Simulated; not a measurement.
## Random displacements in MgO$_{2}$

Method: DFT r2SCAN, scalar-relativistic, plane waves, PAW. The runs took a 500 eV cutoff, a Γ-centred 6×6×6 mesh and Gaussian smearing (0.05 eV). No spin polarisation. Energies are free energies at this smearing, counted from the undisturbed cell; pressure is positive in compression.

The undisturbed cell (relaxed at this level; it needn't be the usual structure):

```
Mg O
1.0
    -3.15696   -1.82267    3.46195
     3.15696   -1.82267    3.46195
     0.00000    3.64534    3.46195
Mg O
4 8
Direct
  0.00000 0.00000 0.00000
  0.50000 0.50000 0.00000
  0.50000 0.00000 0.50000
  0.00000 0.50000 0.50000
  0.42912 0.42912 0.42912
  0.92912 0.92912 0.42912
  0.92912 0.42912 0.92912
  0.42912 0.92912 0.92912
  0.57088 0.57088 0.57088
  0.07088 0.07088 0.57088
  0.07088 0.57088 0.07088
  0.57088 0.07088 0.07088
```

The atoms are displaced (Å, in the unstrained cell):

```csv
atom,ux,uy,uz
Mg1,-0.040,0.039,-0.047
Mg2,0.030,-0.021,-0.018
Mg3,0.029,0.010,0.074
Mg4,-0.048,-0.010,-0.013
O5,0.003,0.004,0.001
O6,-0.038,-0.034,0.049
O7,0.023,0.003,0.007
O8,-0.024,-0.033,-0.002
O9,0.033,0.015,-0.027
O10,0.023,0.020,-0.047
O11,0.005,-0.057,0.039
O12,0.003,0.063,-0.016
```

The cell is not strained.

Q: What are the energy change, the stress and the forces?

A: ΔE = 26.8 meV/atom; stress (xx, yy, zz, yz, xz, xy; compression positive) (-0.49, -0.09, 5.47, 0.51, 0.86, -0.74) GPa; gap on the mesh 3.05 eV.
```tsv
atom	Fx (eV/Å)	Fy	Fz
Mg1	0.79	-0.50	0.44
Mg2	-0.56	0.16	0.15
Mg3	-0.43	-0.19	-0.54
Mg4	0.63	0.14	0.04
O5	-0.02	-0.18	-0.59
O6	0.04	0.18	-3.16
O7	-0.29	-0.09	0.34
O8	0.23	0.31	-0.11
O9	-0.23	-0.24	0.94
O10	0.01	0.08	3.15
O11	-0.21	0.70	-1.17
O12	0.04	-0.38	0.51
```

Cost: 1 run of about 0.71 core-minutes, on AMD EPYC 9R45 (Zen 5) (shared hosts).